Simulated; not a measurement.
The cell is COD entry 1523433, as deposited and not checked against the literature; nothing was relaxed. The listed cell was then made from it by scaling, straining or moving an atom.

An input for LuHg: DFT, PBE, all-electron LAPW, scalar-relativistic.

Command: `dft run input.yaml --threads 1 --pin off --max-ram 2048MiB --backend cpu --events-out ev --progress --plain --runs-dir out` The run took about 42 s on 1 thread of a shared machine.

```yaml
crystal:
  lattice:
    - [3.5339934666, 0.0, 0.0]
    - [0.0, 3.5339934666, 0.0]
    - [0.0, 0.0, 3.5339934666]
  atoms:
    - { symbol: Lu, position: [0.5, 0.5, 0.5] }
    - { symbol: Hg, position: [0.0, 0.0, 0.0] }
kpoints:
  mp_grid: { grid: [10, 10, 10] }
scf:
  occupations: { method: fermi_dirac, width: 0.05 }
hamiltonian:
  xc: pbe
  pseudopotentials: { kind: all_electron, lapw: { basis_error: 0.00025 } }
output:
  forces: true
  stress: true
  eigenvalues: true
```

Set-up and iterations as logged by the program (the results part is left out, to be predicted):

```
LAPW: plane waves up to 8.251 Å⁻¹, error target 2.5e-4 eV per atom; small_component_spin mean_spin; Lu in spheres of 1.556 Å, 41 of its electrons in bands, Dirac shells []; Hg in spheres of 1.505 Å, 44 of its electrons in bands, Dirac shells []
Engine: dft
Pseudopotentials: kind: all_electron
Pseudopotential: Lu, LAPW, valence charge 41, Koelling and Harmon's equation, gaussian nucleus
Pseudopotential: Hg, LAPW, valence charge 44, Koelling and Harmon's equation, gaussian nucleus
Functional definition: PBE
  parameter kappa = 0.804
  parameter beta = 0.06672455060314922
  exchange = pbe_x(kappa = kappa, mu = beta*pi^2/3)
  correlation = pbe_c(beta = beta)
Crystal: 2 atoms, lattice volume = 44.136 Å³
Basis set: ecut = 259.35575884313874 eV, 437 PW (Γ), exchange–correlation at level 2
Bands: 51, of which v1, the nominal top of the filled ones, is band 43 counted from 1 (42 counted from 0)
Symmetry: 48 space group operations
Space group: Pm-3m (ITA 221), of the structure as read, at distance tolerance 3.5e-5 Å
k-points: 56 of 1000
Non-local potential: Lu, projectors of the file, none
Non-local potential: Hg, projectors of the file, none
Initial density: superposition of atomic densities (chi_scale 0.1, normalization cell, long waves kept (reshape's long-wave potential 0.00 eV rms))
Initial wavefunctions: plane waves of lowest kinetic energy (no species holds an atomic orbital)
Functional: x = pbe(κ = 0.804, μ = 0.2195149727645171), c = pbe(β = 0.06672455060314922)
iter 1 solved again at ethr=1.40e-4 eV; its pass at ethr=1.00e-1 eV (dr2=1.19e-1 eV) is discarded
SCF iter   1: F=—  HF=-930074.053721 eV  |F-HF|=—  |Δ(HF+E_count)|=         —  Δρ=1.83e-2  dr2=1.19e-1  ethr=1.40e-4  ⟨swp⟩=3.0  Hψ=17264  notcnv=0
SCF iter   2: F=—  HF=-930073.744327 eV  |F-HF|=—  |Δ(HF+E_count)|=   3.09e-1  Δρ=9.16e-3  dr2=5.83e-2  ethr=1.40e-4  ⟨swp⟩=2.1  Hψ=8899  notcnv=0
SCF iter   3: F=—  HF=-930073.687413 eV  |F-HF|=—  |Δ(HF+E_count)|=   5.69e-2  Δρ=7.66e-3  dr2=3.23e-2  ethr=6.86e-5  ⟨swp⟩=2.0  Hψ=8044  notcnv=0
SCF iter   4: F=—  HF=-930073.688064 eV  |F-HF|=—  |Δ(HF+E_count)|=         —  Δρ=4.30e-3  dr2=1.17e-2  ethr=3.80e-5  ⟨swp⟩=2.0  Hψ=8433  notcnv=0
the basis was enlarged: its passes take 378.0 KiB over the memory plan, 1 of 1 planned eigensolver slots
SCF iter   5: F=—  HF=-930073.684335 eV  |F-HF|=—  |Δ(HF+E_count)|=   3.73e-3  Δρ=3.19e-3  dr2=7.94e-3  ethr=1.37e-5  ⟨swp⟩=2.0  Hψ=8220  notcnv=0
SCF iter   6: F=—  HF=-930073.683871 eV  |F-HF|=—  |Δ(HF+E_count)|=   4.64e-4  Δρ=1.53e-3  dr2=1.96e-3  ethr=9.34e-6  ⟨swp⟩=2.0  Hψ=8085  notcnv=0
iter 7 solved again at ethr=1.15e-7 eV; its pass at ethr=2.31e-6 eV (dr2=9.80e-5 eV) is discarded
SCF iter   7: F=—  HF=-930073.683731 eV  |F-HF|=—  |Δ(HF+E_count)|=   1.40e-4  Δρ=4.15e-4  dr2=9.79e-5  ethr=1.15e-7  ⟨swp⟩=2.0  Hψ=14344  notcnv=0
SCF iter   8: F=—  HF=-930073.683742 eV  |F-HF|=—  |Δ(HF+E_count)|=   1.12e-5  Δρ=1.85e-4  dr2=2.24e-5  ethr=1.15e-7  ⟨swp⟩=2.0  Hψ=8460  notcnv=0
SCF iter   9: F=—  HF=-930073.683744 eV  |F-HF|=—  |Δ(HF+E_count)|=   2.21e-6  Δρ=6.25e-5  dr2=3.19e-6  ethr=2.64e-8  ⟨swp⟩=2.3  Hψ=8487  notcnv=0
SCF iter  10: F=—  HF=-930073.683743 eV  |F-HF|=—  |Δ(HF+E_count)|=   1.01e-6  Δρ=2.96e-5  dr2=5.46e-7  ethr=3.76e-9  ⟨swp⟩=2.0  Hψ=8460  notcnv=0
SCF iter  11: F=—  HF=-930073.683743 eV  |F-HF|=—  |Δ(HF+E_count)|=   2.13e-8  Δρ=1.37e-5  dr2=1.17e-7  ethr=6.43e-10  ⟨swp⟩=2.0  Hψ=8460  notcnv=0
SCF iter  12: F=-930073.683743 eV  HF=-930073.683743 eV  |F-HF|=1.86e-8  |Δ(HF+E_count)|=   1.76e-8  Δρ=4.05e-6  dr2=1.30e-8  ethr=1.38e-10  ⟨swp⟩=2.0  Hψ=8460  notcnv=0
```

What pressure will this run report?

9.04 GPa (positive in compression).
